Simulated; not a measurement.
## CuO (Tenorite): the effect of functional

The system is CuO (Tenorite).

```xyz
4
Lattice="2.3574 -1.7226 0.0000 2.3574 1.7226 0.0000 -0.8557 0.0000 5.0914" Properties=species:S:1:pos:R:3 pbc="T T T"
Cu    0.7509   -0.8613    2.5457
Cu    1.1787    0.8613    0.0000
O     1.7156    0.2811    3.8185
O     2.1434   -0.2811    1.2728
```

The cell isn't the ideal one: volume scaled by 1.02.

Alike in all runs:

```yaml
Program: an electronic-structure code
Task: single point
Potentials_or_basis: built-in PAW
k_mesh: 10 × 10 × 5
Occupations: fermi-dirac, width 0.05 eV
Spin: no spin polarisation
```

Question: One run gave: pressure -4.7 GPa; largest force 0.35 eV/Å. Which functional did it use?
A. PBE
B. r2SCAN
C. LDA

Answer: B.

```tsv
functional	cutoff	pressure (GPa)	largest force (eV/Å)
LDA	420 eV (not typed: the program's choice for these potentials)	-12.6	0.53
r2SCAN	500 eV (not typed: the program's choice for these potentials)	-4.7	0.35
PBE	420 eV (not typed: the program's choice for these potentials)	2.2	0.32
```

Caveats: the run has no spin polarisation; the PAW data sets come from PBE, with cores solved anew for the run's functional, which leaves a small shift of forces and pressure (some runs).

Wall-clock times with 4 atoms in the input: PBE single point, 4.2 s; LDA single point, 5 s; r2SCAN single point, 12 s. They ran on 2 threads of Arm Neoverse V1. Launch command: `dft run input.yaml --threads 2 --pin off --max-ram 5632MiB --backend cpu --events-out ev --progress --plain --runs-dir out`. This isn't a like-for-like benchmark. The hosts were shared, and the program was a development build.
